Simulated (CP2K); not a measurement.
# SrVO3 under changes of volume

One of the cells (11.333 Å³/atom); the others are scaled copies at fixed shape and fractional positions:

```xyz
5
Lattice="3.8409 0.0000 0.0000 0.0000 3.8409 0.0000 0.0000 0.0000 3.8409" Properties=species:S:1:pos:R:3 pbc="T T T"
Sr    1.9204    1.9204    1.9204
V     0.0000    0.0000    0.0000
O     0.0000    0.0000    1.9204
O     0.0000    1.9204    0.0000
O     1.9204    0.0000    0.0000
```

```yaml
Program: CP2K 2026.2
Functional: PBEsol
Potentials_or_basis: POTENTIAL_UZH Sr GTH-PBE-q10, V GTH-PBE-q13, O GTH-PBE-q6; TZVP-MOLOPT-PBE-GTH basis
Density_cutoff: 8163 eV
k_mesh: 7 × 7 × 7
Occupations: fermi-dirac, width 0.05 eV
Spin: collinear spin, ferromagnetic start
Starting_moments: "[0.0, 2.0, 0.0, 0.0, 0.0] μB"
```

```tsv
volume (Å³/atom)	energy over the lowest point (meV/atom)	pressure (GPa)
10.653	17.49	11.0
10.879	?	?
11.106	0.00	1.7
11.333	0.46	-2.3
11.559	6.20	-5.8
11.786	16.68	-8.9
12.013	31.39	-11.8
```

Question: What does the run at 10.879 Å³/atom give?

Answer: Energy over the lowest point 5.45 meV/atom; pressure 6.1 GPa.

Worked out: A Birch-Murnaghan fit of order 3 (a polynomial in V^(-2/3)) to the other rows has its minimum at 11.20 Å³/atom with B0 = V·E''(V) = 197 GPa and B' = 4.6. It gives 5.46 meV/atom at 10.879 Å³/atom, against the run's 5.45, and -dE/dV = 6.1 GPa, against 6.1.

Energies are extrapolated to zero smearing.

Caveats: the potentials were made for another functional, which shifts forces and pressure; the basis of atomic orbitals isn't converged, which shifts pressures, moduli and gaps.

Cost: 7 timed runs behind this (PBEsol single point; inputs of 5 atoms) needed 34 to 82 s of wall time each (median 36 s), on 3 MPI ranks of Arm Neoverse V2. Launch command: `OMP_NUM_THREADS=1 mpirun -n 3 cp2k.psmp -i srvo3_eos.inp -o srvo3_eos.out`. The hosts were shared with other jobs, which can slow a run.
